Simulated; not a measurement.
A run of the program is set up as follows.

Contents of input.yaml:

```yaml
crystal:
  lattice:
    - [0.0, 2.7255, 2.7255]
    - [2.7255, 0.0, 2.7255]
    - [2.7255, 2.7255, 0.0]
  atoms:
    - { symbol: P, position: [0.75, 0.75, 0.75] }
    - { symbol: Al, position: [0.0, 0.0, 0.0] }
kpoints:
  mp_grid: { grid: [8, 8, 8] }
scf:
  occupations: { method: fermi_dirac, width: 0.05 }
hamiltonian:
  xc: lda
  pseudopotentials: { kind: all_electron, lapw: { basis_error: 0.001 } }
output:
  forces: true
  stress: true
relax:
  f_tol: 0.005
  max_steps: 60
  cell: {}
```

Potentials or basis: all-electron LAPW, scalar-relativistic.

Run with:

```bash
$ dft run input.yaml --threads 1 --pin off --max-ram 3072MiB --backend cpu --events-out ev --progress --plain --runs-dir out
```

Task: Predict the space group after relaxing (to 0.05 Å).

Result: F-43m (No. 216).

Task: Estimate the relaxed volume.

Result: 20.05 Å³/atom.

Task: What does it give for the relaxed cell?

Result: a = 3.842 Å, b = 3.842 Å, c = 3.842 Å, α = 60.00°, β = 60.00°, γ = 60.00°.

Step by step:
| step | energy change (eV) | largest force (eV/Å) | volume (Å³) |
| --- | --- | --- | --- |
| 1 | 0.0000 | 0.0000 | 40.49 |
| 2 | -0.0010 | 0.0000 | 40.20 |
| 3 | -0.0011 | 0.0000 | 40.10 |
| 4 | -0.0011 | 0.0000 | 40.10 |

LDA usually gives volumes a few per cent too small. Zero-point motion and thermal expansion aren't in these numbers.

The LDA cell relaxation behind this (2 atoms in its input) took 25 s on one thread of Intel Xeon at 2.5 GHz (Skylake/Cascade Lake), with a peak memory of 0.27 GiB. The host was shared with other jobs. The program was a development build.
